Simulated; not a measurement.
LiMg: the change of energy above lowest point and pressure with volume scale

All results are calculated. Free energy against uniform scaling of the volume at fixed shape and fractions; periodic cell, basis, potentials, k mesh and filling as listed.

The cell before it is scaled or strained (space group C2/m, No. 12):
```
cell vectors (Å)
   5.4394    -1.6877     0.0000
   5.4394     1.6877     0.0000
  -2.1930     0.0000     4.3813
atoms (fractions of the cell vectors)
Li  0.36670  0.36670  0.61646
Li  0.63330  0.63330  0.38354
Mg  0.11540  0.11540  0.86454
Mg  0.88460  0.88460  0.13546
```

Settings of every row: functional r2SCAN; dispersion none; potentials PAW; wave cutoff 600 eV; density cutoff 2400 eV; k mesh 7x7x5; k shift 0x0x0; occupations fermi dirac; smearing width 0.15 eV; spin none.

Limits: coarse k mesh, up to 40 meV an atom off; the cell comes from a prototype or a list of computed structures and needn't be the stable phase.

```csv
row,volume scale,V (Å³/atom),energy above lowest point (meV/atom),pressure (GPa)
1,0.94,18.904,10.3,2.35
2,0.96,19.306,5.3,1.64
3,0.98,19.708,2,0.99
4,1,20.11,0.3,0.4
5,1.02,20.513,0,-0.14
6,1.04,20.915,?,?
7,1.06,21.317,3.1,-1.08
```

Question: what energy above lowest point and pressure should row 6 give?

Worked fit of energy above lowest point. Take u = (V_r/V)^(2/3) − 1 with V_r = 19.909 Å³ an atom, which is twice the finite (Eulerian) strain; such expansions in the strain, on which the Birch-Murnaghan equation of state is built, carry the rest volume and the bulk modulus. The shown rows have u = 0.03514, 0.02072, 0.00679, -0.00667, -0.01973, -0.04453. Least squares give energy above lowest point = 0.97 + 127.2 × u + 3933 × u² meV/atom; a straight line predicts inner rows, each left out in turn, worse (root mean square 2.5 against 0.014 meV/atom). All shown rows lie on it to the printed digit. Its lowest point lies at u = -0.0162, or V = 20.4 Å³ an atom, and the curvature there gives the bulk modulus at fixed shape and fractions, B = (4/9)(1 + u)² E″(u)/V = 26.6 GPa. Letting shape and atoms relax would as a rule lower it, by much in layered, chain or molecular crystals. The withheld row has u = -0.03233, so the fit gives 0.97 + 127.2 × (-0.03233) + 3933 × (-0.03233)² = 1.0 meV/atom.

The calculation gave 1 meV/atom. The fit meets it to the printed digit.

Worked fit of pressure. Take u = (V_r/V)^(2/3) − 1 with V_r = 19.909 Å³ an atom, which is twice the finite (Eulerian) strain; such expansions in the strain, on which the Birch-Murnaghan equation of state is built, carry the rest volume and the bulk modulus. The shown rows have u = 0.03514, 0.02072, 0.00679, -0.00667, -0.01973, -0.04453. Least squares give pressure = 0.689 + 43.93 × u + 94.9 × u² GPa; a straight line predicts inner rows, each left out in turn, worse (root mean square 0.06 against 0.0014 GPa). All shown rows lie on it to the printed digit. The pressure vanishes at u = -0.0163, or V = 20.4 Å³ an atom, and there the bulk modulus at fixed shape and fractions is B = −V dP/dV = (2/3)(1 + u) dP/du = 26.8 GPa. Letting shape and atoms relax would as a rule lower it, by much in layered, chain or molecular crystals. The withheld row has u = -0.03233, so the fit gives 0.689 + 43.93 × (-0.03233) + 94.9 × (-0.03233)² = -0.63 GPa.

The calculation gave -0.63 GPa. The fit meets it to the printed digit.

Run times: 7 timed runs behind this (inputs of 4 atoms) needed 13 to 14 s of wall time each (median 14 s), on one thread of Arm Neoverse V2. The hosts were shared with other jobs. The program was a development build.
